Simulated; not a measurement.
# CoCN (R3m): notebook, part 2 of 3

Earlier steps stand in the parts before.

**3. Projected density of states, PBE+U, collinear spin, ferromagnetic start**

input.yaml reads:

```yaml
crystal:
  lattice:
    - [1.40198823, 0.809438282, 3.6070378002]
    - [-1.40198823, 0.809438282, 3.6070378002]
    - [0.0, -1.618876564, 3.6070378002]
  atoms:
    - { symbol: Co, position: [0.002505, 0.002505, 0.002505], spin: 2.0 }
    - { symbol: "N", position: [0.561834, 0.561834, 0.561834] }
    - { symbol: C, position: [0.44487767, 0.44487767, 0.44487767] }
hamiltonian:
  xc: pbe
  pseudopotentials: { kind: paw }
  hubbard: { sites: [{ species: Co, l: d, u_eff: 1.0 }] }
magnetization:
  spin_polarized: true
kpoints:
  mp_grid: { grid: [11, 11, 11] }
scf:
  occupations: { method: fermi_dirac, width: 0.05 }
  n_extra_bands: 7
output:
  forces: true
  stress: true
  eigenvalues: true
  dos: { projected: true, de: 0.05, nscf_kmesh: { grid: [17, 17, 17] } }
  write_density: true
  write_potential: true
  elf: true
  volumetric_format: npy
```

Potentials or basis: built-in PAW.

The run is started by

```bash
dft run input.yaml --threads 2 --pin off --max-ram 5632MiB --backend cpu --events-out ev --progress --plain --runs-dir out
```

Output:

```text
Warning: RAYON_NUM_THREADS=2 ignored (pool sized by the plan → 2); use --threads N
Co: projections on atomic orbitals take those of the free atom [Ne] 3s2 3p6 3d7 4s2, of charge +0.00 (hamiltonian.pseudopotentials.projection_atoms); the dataset's partial waves leave at most 1.4e-6 of an orbital's norm unspanned inside its sphere
N: projections on atomic orbitals take those of the free atom [He] 2s2 2p3, of charge +0.00 (hamiltonian.pseudopotentials.projection_atoms); the dataset's partial waves leave at most 9.3e-9 of an orbital's norm unspanned inside its sphere
C: projections on atomic orbitals take those of the free atom [He] 2s2 2p2, of charge +0.00 (hamiltonian.pseudopotentials.projection_atoms); the dataset's partial waves leave at most 3.7e-9 of an orbital's norm unspanned inside its sphere
scf.n_extra_bands = 7 over 13 filled bands (N_el = 26.0): the run solves 20 bands
Engine: dft, aarch64-unknown-linux-gnu
Pseudopotentials: kind: paw
Pseudopotential: Co, paw, valence charge 17, recommended cutoff 420 eV (normal), Co.paw
Pseudopotential: N, paw, valence charge 5, recommended cutoff 420 eV (normal), N.paw
[... 109 lines left out ...]
  atom   3  C     -0.00000000    -0.00000000     0.15757150
  max |Σ_I F_I| component: 2.77e-6 eV/Å
--- Stress (GPa, compression-positive) ---
       -0.068238       0.000000       0.000000
        0.000000      -0.068238      -0.000000
        0.000000      -0.000000      -2.740218
  P = ⅓ Tr σ = -0.9589 GPa (-9.589 kbar)
--- Band table (eV; the first three rows and the last of 292) ---
  k-point 0 ↑: bands = ["-81.3238", "-44.6387", "-44.6387", "-44.5301", "-5.8673", "4.3823", "5.1538", "10.2397", "10.2397", "11.4268", "11.4268", "11.9705", "12.1543", "12.1543", "20.1513", "20.1513", "23.8607", "24.6105", "28.1152", "32.4709"]
  k-point 1 ↑: bands = ["-81.3231", "-44.6448", "-44.6402", "-44.5293", "-5.7611", "4.3305", "5.2800", "10.0424", "10.1159", "10.8742", "11.2517", "12.0579", "12.5411", "12.5825", "19.6985", "19.8831", "24.1147", "25.1721", "27.9688", "30.5209"]
  k-point 2 ↑: bands = ["-81.3213", "-44.6612", "-44.6442", "-44.5269", "-5.4627", "4.2285", "5.5671", "9.0873", "9.6880", "10.7255", "11.3601", "12.1392", "13.0660", "13.1227", "18.6877", "19.1672", "24.7061", "26.1734", "27.6721", "28.6245"]
  k-point 145 ↓: bands = ["-81.3230", "-44.6448", "-44.6402", "-44.5307", "-5.3008", "1.2107", "8.5612", "8.8698", "9.4323", "11.4266", "11.9833", "12.0275", "14.3927", "14.4466", "18.1301", "18.3292", "21.3745", "25.8461", "28.7994", "29.4364"]
Occupation matrices written to <dir>
```

dos.tsv:

```text
# E-E_F[eV]	g_bin_mean(E)[states/eV]	N(E)	g_bin_mean_up(E)	g_bin_mean_dn(E)	N_up(E)	N_dn(E)
# format = dft-dos/2
# fermi_ev = 13.636828
# fermi_mp_grid = 17 17 17
# fermi_mp_shift = 0 0 0
# nscf_kmesh_grid = 17 17 17
# nscf_kmesh_shift = 0 0 0
# tetrahedron_fermi_ev = 13.624986
# g_bin_mean(E): the states in a bin one row spacing wide, centred on E, divided by that spacing. States that the method places at a single energy (under output.dos.method: tetrahedron, those of a tetrahedron whose four corners have one energy) are counted whole in the row whose bin holds that energy (on the edge of two bins, in the lower row). The sum of g_bin_mean over a run of rows, times the row spacing, is the number of states from half a spacing under the first of them to half a spacing over the last (a plain sum, not the trapezoid rule).
-95.460579	0.000000e0	0.000000e0	0.000000e0	0.000000e0	0.000000e0	0.000000e0
-95.410579	0.000000e0	0.000000e0	0.000000e0	0.000000e0	0.000000e0	0.000000e0
-95.360579	0.000000e0	0.000000e0	0.000000e0	0.000000e0	0.000000e0	0.000000e0
-95.310579	0.000000e0	0.000000e0	0.000000e0	0.000000e0	0.000000e0	0.000000e0
-95.260579	0.000000e0	0.000000e0	0.000000e0	0.000000e0	0.000000e0	0.000000e0
-95.210579	0.000000e0	0.000000e0	0.000000e0	0.000000e0	0.000000e0	0.000000e0
[... 2289 lines left out ...]
19.289421	0.000000e0	4.000000e1	0.000000e0	0.000000e0	2.000000e1	2.000000e1
19.339421	0.000000e0	4.000000e1	0.000000e0	0.000000e0	2.000000e1	2.000000e1
```

rho_z.tsv:

```text
# z_ang	rho[e/angstrom^3]	rho_spin[e/angstrom^3]
# format = dft-planar-average/11
# lattice	1.401988230	0.809438282	3.607037800
# lattice	-1.401988230	0.809438282	3.607037800
# lattice	0.000000000	-1.618876564	3.607037800
# sites	3
# site	27	0.000000000	0.000000000	0.027106889
# site	7	0.000000000	0.000000000	6.079669426
# site	6	0.000000000	0.000000000	4.814071716
0.000000	2.285509e0	2.825878e-9
0.146432	2.172158e0	-1.685615e-8
0.292864	1.852020e0	-5.864693e-8
0.439296	1.455394e0	-1.000595e-7
0.585728	1.101943e0	-1.261921e-7
0.732161	8.482462e-1	-1.356962e-7
[... 19 lines left out ...]
3.660803	1.803358e0	-4.337113e-8
3.807235	2.140152e0	-1.014462e-8
```

It took 2 min on 2 threads of Arm Neoverse V1, shared host; peak memory 0.98 GiB.

Results:

```yaml
Free_energy: -5759.2190 eV
Pressure: -1.0 GPa
Largest_force: 0.158 eV/Å
Band_gap_on_the_k_mesh: none (metal or under the smearing width)
Net_moment: 0.00 μB per cell
Absolute_moment: 0.00 μB per cell
Density_of_states_at_the_Fermi_level: 0.71 states/eV per cell
```

Forces on the atoms (eV/Å):
```
Co   0.000  0.000 -0.021
N    0.000  0.000 -0.136
C    0.000  0.000  0.158
```

States per cell in windows of 0.5 eV (zero at the Fermi level; states under -8 eV left out):
```csv
from (eV),up,down,Co 3d up,Co 3d down,C 2p up,C 2p down,N 2p up,N 2p down
-8.0,0.25,0.25,0.03,0.03,0.08,0.08,0.11,0.11
-7.5,0.28,0.28,0.03,0.03,0.08,0.08,0.13,0.13
-7.0,0.16,0.16,0.03,0.03,0.04,0.04,0.07,0.07
-6.5,0.63,0.63,0.15,0.15,0.21,0.21,0.18,0.18
-6.0,0.40,0.40,0.10,0.10,0.12,0.12,0.14,0.14
-5.5,0.35,0.35,0.08,0.08,0.09,0.09,0.15,0.15
-5.0,0.44,0.44,0.12,0.12,0.11,0.11,0.20,0.20
-4.5,0.25,0.25,0.07,0.07,0.05,0.05,0.12,0.12
-4.0,0.13,0.13,0.05,0.05,0.02,0.02,0.05,0.05
-3.5,0.18,0.18,0.11,0.11,0.03,0.03,0.04,0.04
-3.0,0.53,0.53,0.38,0.38,0.05,0.05,0.07,0.07
-2.5,0.68,0.68,0.53,0.53,0.09,0.09,0.04,0.04
-2.0,0.87,0.87,0.73,0.73,0.07,0.07,0.05,0.05
-1.5,0.51,0.51,0.41,0.41,0.04,0.04,0.05,0.05
-1.0,0.67,0.67,0.56,0.56,0.04,0.04,0.06,0.06
-0.5,0.52,0.52,0.38,0.38,0.06,0.06,0.07,0.07
0.0,0.32,0.32,0.18,0.18,0.05,0.05,0.06,0.06
0.5,0.55,0.55,0.28,0.28,0.08,0.08,0.13,0.13
1.0,0.15,0.15,0.07,0.07,0.02,0.02,0.04,0.04
1.5,0.03,0.03,0.02,0.02,0.00,0.00,0.00,0.00
2.0,0.20,0.20,0.10,0.10,0.05,0.05,0.02,0.02
2.5,0.31,0.31,0.12,0.12,0.10,0.10,0.04,0.04
3.0,0.35,0.35,0.11,0.11,0.12,0.12,0.06,0.06
3.5,0.21,0.21,0.05,0.05,0.10,0.10,0.04,0.04
4.0,0.20,0.20,0.04,0.04,0.10,0.10,0.05,0.05
4.5,0.24,0.24,0.04,0.04,0.12,0.12,0.06,0.06
5.0,0.20,0.20,0.03,0.03,0.10,0.10,0.05,0.05
5.5,0.17,0.17,0.03,0.03,0.09,0.09,0.05,0.05
6.0,0.10,0.10,0.02,0.02,0.05,0.05,0.03,0.03
6.5,0.00,0.00,0.00,0.00,0.00,0.00,0.00,0.00
7.0,0.00,0.00,0.00,0.00,0.00,0.00,0.00,0.00
7.5,0.01,0.01,0.00,0.00,0.00,0.00,0.00,0.00
```

Eigenvalues of the final occupation matrices:
```
  site  spin  trace               eigenvalues
site 1     1   3.85  0.57 0.57 0.88 0.88 0.94
site 1     2   3.85  0.57 0.57 0.88 0.88 0.94
```

Caveat: the magnetic or orbital state may not be the lowest; the starting moments collapsed, and a magnetic state may lie lower; the pressure holds a Pulay correction of +0.6 GPa for the finite cutoff; the density of states is complete only up to the lowest level of the last band computed; the starting moments weren't kept. The state reached can hang on the start; a lower one may exist.

**4. Projected density of states, PBE+U, collinear spin, ferromagnetic start**

input.yaml, as its differences from that of step 3:

```diff
@@ -12,3 +12,3 @@
   pseudopotentials: { kind: paw }
-  hubbard: { sites: [{ species: Co, l: d, u_eff: 1.0 }] }
+  hubbard: { sites: [{ species: Co, l: d, u_eff: 2.0 }] }
 magnetization:
@@ -25,5 +25 @@
   dos: { projected: true, de: 0.05, nscf_kmesh: { grid: [17, 17, 17] } }
-  write_density: true
-  write_potential: true
-  elf: true
-  volumetric_format: npy
```

Potentials or basis: built-in PAW.

The run is started by

```bash
dft run input.yaml --threads 2 --pin off --max-ram 5632MiB --backend cpu --events-out ev --progress --plain --runs-dir out
```

Output:

```text
Warning: RAYON_NUM_THREADS=2 ignored (pool sized by the plan → 2); use --threads N
Co: projections on atomic orbitals take those of the free atom [Ne] 3s2 3p6 3d7 4s2, of charge +0.00 (hamiltonian.pseudopotentials.projection_atoms); the dataset's partial waves leave at most 1.4e-6 of an orbital's norm unspanned inside its sphere
N: projections on atomic orbitals take those of the free atom [He] 2s2 2p3, of charge +0.00 (hamiltonian.pseudopotentials.projection_atoms); the dataset's partial waves leave at most 9.3e-9 of an orbital's norm unspanned inside its sphere
C: projections on atomic orbitals take those of the free atom [He] 2s2 2p2, of charge +0.00 (hamiltonian.pseudopotentials.projection_atoms); the dataset's partial waves leave at most 3.7e-9 of an orbital's norm unspanned inside its sphere
scf.n_extra_bands = 7 over 13 filled bands (N_el = 26.0): the run solves 20 bands
Engine: dft, aarch64-unknown-linux-gnu
Pseudopotentials: kind: paw
Pseudopotential: Co, paw, valence charge 17, recommended cutoff 420 eV (normal), Co.paw
Pseudopotential: N, paw, valence charge 5, recommended cutoff 420 eV (normal), N.paw
Pseudopotential: C, paw, valence charge 4, recommended cutoff 420 eV (normal), C.paw
Functional definition: PBE
  parameter kappa = 0.804
  parameter beta = 0.06672455060314922
  exchange = pbe_x(kappa = kappa, mu = beta*pi^2/3)
  correlation = pbe_c(beta = beta)
Crystal: 3 atoms, lattice volume = 24.560 Å³
Basis set: ecut = 420 eV, 499 PW (Γ), exchange–correlation on 54×54×54 points (8 copies of the dense FFT grid, shifted against one another)
Bands: 20, of which v1, the nominal top of the filled ones, is band 13 counted from 1 (12 counted from 0)
Symmetry: 6 space group operations
Space group: R3m (ITA 160), of the structure as read, at distance tolerance 2.9e-5 Å
[... 85 lines left out ...]
  E_kinetic    = 672.272667
  E_local      = -3716.975711  (includes V_loc(G=0)·N_el)
  E_nonlocal   = 529.866809
  E_hartree    = 1540.830587
  E_xc         = -265.598217
  E_vxc        = -339.163540  (∫ρ·V_xc dr)
  E_hubbard    = 1.469402  (on-site DFT+U / exact-exchange correction)
  E_vhub       = -4.772077  (the Hubbard potential's part of the band-sum identity)
  E_paw        = -1741.564960  (= ΣΔE_a)
  E_vpaw       = -513.816318  (= ΣTr[D̂ρ^β])
  E_aug_tail   = 0.000199  (compensation charges beyond the density's cutoff)
  E_ewald      = -2778.767313
  E_smearing   = -0.005569  (= −TS)
  E_closure    = -0.000000  (closes the sum)
  Σ components = -5758.472107   (vs F -5758.472107, Δ=0.00e0)
--- Forces (eV/Å), atoms counted from 1 ---
  atom   1  Co    -0.00000000    -0.00000000    -0.05609245
  atom   2  N      0.00000000    -0.00000000    -0.31498552
  atom   3  C     -0.00000000     0.00000000     0.37107904
  max |Σ_I F_I| component: 1.07e-6 eV/Å
--- Stress (GPa, compression-positive) ---
        1.068341       0.000000       0.000000
        0.000000       1.068341      -0.000000
        0.000000      -0.000000      -3.901473
  P = ⅓ Tr σ = -0.5883 GPa (-5.883 kbar)
--- Band table (eV; the first three rows and the last of 292) ---
  k-point 0 ↑: bands = ["-81.1653", "-44.4842", "-44.4842", "-44.3836", "-5.8957", "4.3502", "5.1405", "10.2004", "10.2004", "11.3432", "11.3432", "11.6591", "12.0270", "12.0270", "20.1494", "20.1494", "23.8513", "24.6080", "28.1291", "32.4682"]
  k-point 1 ↑: bands = ["-81.1646", "-44.4904", "-44.4858", "-44.3827", "-5.7898", "4.3040", "5.2641", "9.9685", "10.1005", "10.7706", "11.1122", "11.8282", "12.4250", "12.4465", "19.7003", "19.8822", "24.1050", "25.1682", "27.9821", "30.5176"]
  k-point 2 ↑: bands = ["-81.1628", "-44.5070", "-44.4898", "-44.3804", "-5.4921", "4.2104", "5.5511", "8.9878", "9.6812", "10.5974", "11.1913", "11.9629", "12.8959", "13.0513", "18.6972", "19.1683", "24.6963", "26.1706", "27.6829", "28.6219"]
  k-point 145 ↓: bands = ["-81.1645", "-44.4904", "-44.4858", "-44.3843", "-5.3327", "1.2048", "8.5412", "8.8531", "9.4103", "11.1019", "11.7433", "11.7803", "14.4225", "14.4788", "18.1126", "18.3076", "21.3634", "25.8491", "28.7980", "29.4269"]
Occupation matrices written to <dir>
```

dos.tsv:

```text
# E-E_F[eV]	g_bin_mean(E)[states/eV]	N(E)	g_bin_mean_up(E)	g_bin_mean_dn(E)	N_up(E)	N_dn(E)
# format = dft-dos/2
# fermi_ev = 13.585737
# fermi_mp_grid = 17 17 17
# fermi_mp_shift = 0 0 0
# nscf_kmesh_grid = 17 17 17
# nscf_kmesh_shift = 0 0 0
# tetrahedron_fermi_ev = 13.580794
# g_bin_mean(E): the states in a bin one row spacing wide, centred on E, divided by that spacing. States that the method places at a single energy (under output.dos.method: tetrahedron, those of a tetrahedron whose four corners have one energy) are counted whole in the row whose bin holds that energy (on the edge of two bins, in the lower row). The sum of g_bin_mean over a run of rows, times the row spacing, is the number of states from half a spacing under the first of them to half a spacing over the last (a plain sum, not the trapezoid rule).
-95.251022	0.000000e0	0.000000e0	0.000000e0	0.000000e0	0.000000e0	0.000000e0
-95.201022	0.000000e0	0.000000e0	0.000000e0	0.000000e0	0.000000e0	0.000000e0
-95.151022	0.000000e0	0.000000e0	0.000000e0	0.000000e0	0.000000e0	0.000000e0
-95.101022	0.000000e0	0.000000e0	0.000000e0	0.000000e0	0.000000e0	0.000000e0
-95.051022	0.000000e0	0.000000e0	0.000000e0	0.000000e0	0.000000e0	0.000000e0
-95.001022	0.000000e0	0.000000e0	0.000000e0	0.000000e0	0.000000e0	0.000000e0
[... 2286 lines left out ...]
19.348978	0.000000e0	4.000000e1	0.000000e0	0.000000e0	2.000000e1	2.000000e1
19.398978	0.000000e0	4.000000e1	0.000000e0	0.000000e0	2.000000e1	2.000000e1
```

occupation_matrices:

```text
# The occupation matrices of the corrected shells as a run of the program 0.0.0 ended. An entry of
# hamiltonian.hubbard.sites starts from them by `starting_ns: <path of this file>`, where that key's refused
# combinations let it.
# Free energy -5758.472107 eV.
[... 26 lines left out ...]
  site0_d_down:
    matrix:
      - [0.947209142052452, -2.949029909160572e-17, 3.469446951953614e-18, 8.239936510889834e-18, -2.6020852139652106e-18]
      - [-2.862293735361732e-17, 0.6684829139114322, 1.3010426069826053e-17, -5.204170427930421e-17, -0.15440126842998847]
      - [3.469446951953614e-18, 1.214306433183765e-17, 0.6684829139114322, -0.15440126842998847, -5.551115123125783e-17]
      - [8.673617379884035e-18, -5.117434254131581e-17, -0.15440126842998847, 0.785631945547522, 1.5612511283791264e-17]
      - [-1.734723475976807e-18, -0.15440126842998847, -5.551115123125783e-17, 1.3877787807814457e-17, 0.7856319455475221]
```

Wall time 2.3 min (2 threads of Arm Neoverse V1, shared host); peak memory 0.98 GiB.

What came out:

- Free energy: -5758.4721 eV
- Pressure: -0.6 GPa
- Largest force: 0.371 eV/Å
- Band gap on the k mesh: none (metal or under the smearing width)
- Net moment: 0.00 μB per cell
- Absolute moment: 0.00 μB per cell
- Density of states at the Fermi level: 0.65 states/eV per cell

Forces in eV/Å, atoms in the order of the input:
```
Co   0.000  0.000 -0.056
N    0.000  0.000 -0.315
C    0.000  0.000  0.371
```

Stress tensor (GPa, compression positive):
```
 1.07  0.00  0.00
 0.00  1.07  0.00
 0.00  0.00 -3.90
```

Levels at points of the mesh, in eV from the Fermi level:
Spin up:
```tsv
k point	band 9	band 10	band 11	band 12	band 13	band 14	band 15	band 16	band 17	band 18
(0.00, 0.00, 0.00)	-3.39	-2.25	-2.25	-1.93	-1.57	-1.57	6.56	6.56	10.26	11.02
```
Spin down:
```
           k point  band 9  band 10  band 11  band 12  band 13  band 14  band 15  band 16  band 17  band 18
(0.00, 0.00, 0.00)   -3.39    -2.25    -2.25    -1.93    -1.57    -1.57     6.56     6.56    10.26    11.02
```

States per cell in windows of 0.5 eV (zero at the Fermi level; states under -8 eV left out):
| from (eV) | up | down | Co 3d up | Co 3d down | C 2p up | C 2p down | N 2p up | N 2p down |
| --- | --- | --- | --- | --- | --- | --- | --- | --- |
| -8.0 | 0.25 | 0.25 | 0.03 | 0.03 | 0.08 | 0.08 | 0.11 | 0.11 |
| -7.5 | 0.28 | 0.28 | 0.04 | 0.04 | 0.08 | 0.08 | 0.13 | 0.13 |
| -7.0 | 0.16 | 0.16 | 0.03 | 0.03 | 0.04 | 0.04 | 0.07 | 0.07 |
| -6.5 | 0.60 | 0.60 | 0.14 | 0.14 | 0.20 | 0.20 | 0.18 | 0.18 |
| -6.0 | 0.42 | 0.42 | 0.11 | 0.11 | 0.13 | 0.13 | 0.15 | 0.15 |
| -5.5 | 0.34 | 0.34 | 0.08 | 0.08 | 0.09 | 0.09 | 0.15 | 0.15 |
| -5.0 | 0.44 | 0.44 | 0.12 | 0.12 | 0.11 | 0.11 | 0.20 | 0.20 |
| -4.5 | 0.25 | 0.25 | 0.07 | 0.07 | 0.06 | 0.06 | 0.12 | 0.12 |
| -4.0 | 0.15 | 0.15 | 0.06 | 0.06 | 0.03 | 0.03 | 0.05 | 0.05 |
| -3.5 | 0.27 | 0.27 | 0.17 | 0.17 | 0.04 | 0.04 | 0.05 | 0.05 |
| -3.0 | 0.55 | 0.55 | 0.43 | 0.43 | 0.04 | 0.04 | 0.06 | 0.06 |
| -2.5 | 0.77 | 0.77 | 0.62 | 0.62 | 0.09 | 0.09 | 0.04 | 0.04 |
| -2.0 | 0.84 | 0.84 | 0.70 | 0.70 | 0.06 | 0.06 | 0.06 | 0.06 |
| -1.5 | 0.46 | 0.46 | 0.37 | 0.37 | 0.04 | 0.04 | 0.04 | 0.04 |
| -1.0 | 0.65 | 0.65 | 0.52 | 0.52 | 0.06 | 0.06 | 0.06 | 0.06 |
| -0.5 | 0.40 | 0.40 | 0.26 | 0.26 | 0.06 | 0.06 | 0.06 | 0.06 |
| 0.0 | 0.32 | 0.32 | 0.17 | 0.17 | 0.06 | 0.06 | 0.06 | 0.06 |
| 0.5 | 0.50 | 0.50 | 0.24 | 0.24 | 0.08 | 0.08 | 0.13 | 0.13 |
| 1.0 | 0.18 | 0.18 | 0.09 | 0.09 | 0.02 | 0.02 | 0.05 | 0.05 |
| 1.5 | 0.00 | 0.00 | 0.00 | 0.00 | 0.00 | 0.00 | 0.00 | 0.00 |
| 2.0 | 0.20 | 0.20 | 0.11 | 0.11 | 0.04 | 0.04 | 0.02 | 0.02 |
| 2.5 | 0.29 | 0.29 | 0.12 | 0.12 | 0.09 | 0.09 | 0.04 | 0.04 |
| 3.0 | 0.37 | 0.37 | 0.13 | 0.13 | 0.13 | 0.13 | 0.06 | 0.06 |
| 3.5 | 0.21 | 0.21 | 0.05 | 0.05 | 0.10 | 0.10 | 0.04 | 0.04 |
| 4.0 | 0.20 | 0.20 | 0.04 | 0.04 | 0.10 | 0.10 | 0.05 | 0.05 |
| 4.5 | 0.23 | 0.23 | 0.04 | 0.04 | 0.12 | 0.12 | 0.06 | 0.06 |
| 5.0 | 0.21 | 0.21 | 0.04 | 0.04 | 0.11 | 0.11 | 0.06 | 0.06 |
| 5.5 | 0.17 | 0.17 | 0.03 | 0.03 | 0.09 | 0.09 | 0.05 | 0.05 |
| 6.0 | 0.11 | 0.11 | 0.02 | 0.02 | 0.06 | 0.06 | 0.03 | 0.03 |
| 6.5 | 0.00 | 0.00 | 0.00 | 0.00 | 0.00 | 0.00 | 0.00 | 0.00 |
| 7.0 | 0.00 | 0.00 | 0.00 | 0.00 | 0.00 | 0.00 | 0.00 | 0.00 |
| 7.5 | 0.01 | 0.01 | 0.00 | 0.00 | 0.00 | 0.00 | 0.00 | 0.00 |

Eigenvalues of the final occupation matrices:
```csv
site,spin,trace,eigenvalues
site 1,1,3.86,0.56 0.56 0.89 0.89 0.95
site 1,2,3.86,0.56 0.56 0.89 0.89 0.95
```

Caveat: the magnetic or orbital state may not be the lowest; the starting moments collapsed, and a magnetic state may lie lower; the pressure holds a Pulay correction of +0.6 GPa for the finite cutoff; the density of states is complete only up to the lowest level of the last band computed; the starting moments weren't kept. The state reached can hang on the start; a lower one may exist.

(Part 2 of 3 ends here.)
